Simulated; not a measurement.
**KI under changes of volume**

One of the cells (44.091 Å³/atom); the others are scaled copies at fixed shape and fractional positions:

```
I K
1.0
     0.00000    3.53277    3.53277
     3.53277    0.00000    3.53277
     3.53277    3.53277    0.00000
I K
1 1
Cartesian
  3.5328 3.5328 3.5328
  0.0000 0.0000 0.0000
```

* Program: an electronic-structure code
* Functional: r2SCAN
* Potentials or basis: all-electron LAPW, scalar-relativistic
* Cutoff: 116 eV (chosen from the basis error)
* Basis error allowed: 0.001 eV/atom
* k mesh: 7 × 7 × 7
* Occupations: fermi-dirac, width 0.05 eV
* Spin: no spin polarisation

```csv
volume (Å³/atom),energy over the lowest point (meV/atom),pressure (GPa),gap on the mesh (eV)
41.445,9.69,1.1,4.78
42.327,4.73,0.7,4.72
43.209,1.59,0.4,4.67
44.091,?,?,?
44.973,0.00,-0.1,4.56
45.854,1.19,-0.3,4.51
46.736,3.52,-0.5,4.47
```

What does the run at 44.091 Å³/atom give?

Energy over the lowest point 0.07 meV/atom; pressure 0.1 GPa; gap on the mesh 4.61 eV.

Worked out: A Birch-Murnaghan fit of order 3 (a polynomial in V^(-2/3)) to the other rows has its minimum at 44.58 Å³/atom with B0 = V·E''(V) = 12.3 GPa and B' = 5.0. It gives 0.08 meV/atom at 44.091 Å³/atom, against the run's 0.07, and -dE/dV = 0.1 GPa, against 0.1. A straight line through the other rows of the gap, of slope -2.61 eV per unit of ln V (its deformation potential), gives 4.62 eV, against the run's 4.61.

Energies are extrapolated to zero smearing.

Caveats: spin-orbit coupling is left out, which moves the levels of the heavy elements; an odd mesh through Γ misses points on the zone boundary, where band edges often lie.

Cost: 7 timed runs behind this (r2SCAN single point; inputs of 2 atoms) took 5.7 to 8.4 s of wall time each (median 6.5 s), on one thread of Arm Neoverse V1. Launch command: `dft run input.yaml --threads 1 --pin off --max-ram 3072MiB --backend cpu --events-out ev --progress --plain --runs-dir out`. The hosts were shared, so the times are rough. The program was a development build.
